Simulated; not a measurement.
TiAu (Pmma); collinear moments.

```xyz
4
Lattice="4.6151 0.0000 0.0000 0.0000 2.9552 0.0000 0.0000 0.0000 4.9475" Properties=species:S:1:pos:R:3 pbc="T T T"
Ti    1.1538    0.0000    4.0579
Ti    3.4613    0.0000    0.8896
Au    1.1538    1.4776    1.6035
Au    3.4613    1.4776    3.3440
```

The source of the geometry is a structure from the Materials Project; atoms and cell stay fixed.

Settings: PBE, 6×9×5 k mesh, Fermi–Dirac smearing of 0.03 eV. PAW means the program on its default frozen-core files. Site moments are integrated in spheres about the atoms. Start moments (μB): Ti1 1, Ti2 1.

Iteration by iteration:

| iteration | Harris–Foulkes energy less the last (meV) | density residual (eV) | M (μB) | ∫|m| (μB) |
| --- | --- | --- | --- | --- |
| 1 | -28673.202 | 4.5e+02 | 0.9379 | 1.6213 |
| 2 | -2333.421 | 1.1e+01 | 1.0048 | 1.0278 |
| 3 | -662.184 | 3.8e+00 | 1.1116 | 1.1295 |
| 4 | -289.939 | 2.3e+00 | 1.3279 | 1.3490 |
| 5 | 14.003 | 1.7e-01 | 1.4275 | 1.4618 |
| 6 | 6.226 | 1.2e-01 | 1.5748 | 1.6135 |
| 7 | 12.368 | 1.6e-02 | 1.6763 | 1.7197 |
| 8 | 5.723 | 1.7e-02 | 1.7449 | 1.7912 |
| 9 | 4.733 | 1.5e-03 | 1.7729 | 1.8209 |
| 10 | 2.777 | 8.9e-05 | 1.7870 | 1.8360 |
| 11 | 1.468 | 6.0e-05 | 1.7915 | 1.8408 |
| 12 | 0.008 | 6.1e-06 | 1.8061 | 1.8562 |
| 13 | 0.000 | 1.2e-06 | 1.8086 | 1.8591 |
| 14 | 0.000 | 9.2e-07 | 1.8094 | 1.8600 |
| 15 | 0.000 | 1.7e-08 | 1.8094 | 1.8601 |
| 16 | 0.000 | 8.0e-10 | 1.8095 | 1.8602 |

Site moments (μB): Ti1 0.73, Ti2 0.73, Au3 0.02, Au4 0.02. Cell moment 1.81 μB.

The runs typed with the search for lower states off end where their start leads. Spin–orbit coupling is left out although heavy atoms are present. These are results for the start and cell typed. The real compound can order otherwise, in a larger cell, or not at all, since semilocal functionals without spin fluctuations often overstate magnetism; near a collapse of the moment, mesh and smearing move it by tens of per cent.

Cost: a run of the calculation behind this (4 atoms in its input) took 17 s (wall time) on 2 threads of Arm Neoverse V2, with a peak memory of 0.5 GiB. Launch command: `dft run input.yaml --threads 2 --pin off --max-ram 4096MiB --backend cpu --events-out ev --progress --plain --runs-dir out`. The host was shared with other jobs. The program was a development build.
